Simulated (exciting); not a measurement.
A run of exciting sodium:

input.xml

```xml
<input>
  <title>CuPd</title>
  <structure speciespath="./" tshift="false">
    <crystal scale="1">
      <basevect>5.646501660382 0.000000000000 0.000000000000</basevect>
      <basevect>0.000000000000 5.646501660382 0.000000000000</basevect>
      <basevect>0.000000000000 0.000000000000 5.646501660382</basevect>
    </crystal>
    <species speciesfile="Pd.xml" rmt="2.3">
      <atom coord="0.500000000000 0.500000000000 0.500000000000"/>
    </species>
    <species speciesfile="Cu.xml" rmt="2">
      <atom coord="0.000000000000 0.000000000000 0.000000000000"/>
    </species>
  </structure>
  <groundstate do="fromscratch" ngridk="9 9 9" rgkmax="9" gmaxvr="14" lmaxapw="10" lmaxmat="10" lmaxvr="8" xctype="GGA_PBE_SOL" stype="Fermi Dirac" swidth="0.00183747" nempty="18" ValenceRelativity="iora*" epsengy="1e-05" epspot="1e-05" maxscl="60" tforce="true" outputlevel="normal"/>
</input>
```

Potentials or basis: all-electron LAPW+lo, shipped species files, valence relativity iora*.

Launch:

```bash
$ OMP_NUM_THREADS=1 exciting_smp
```

Hardware: 1 thread of Arm Neoverse V1, on a shared host.

**Question.** How long does it take, and how much memory?

**Answer.** It took 77 s on 1 thread of Arm Neoverse V1, on a shared host, peak memory 0.12 GiB. Counts: scf iterations 15, plane waves 288.
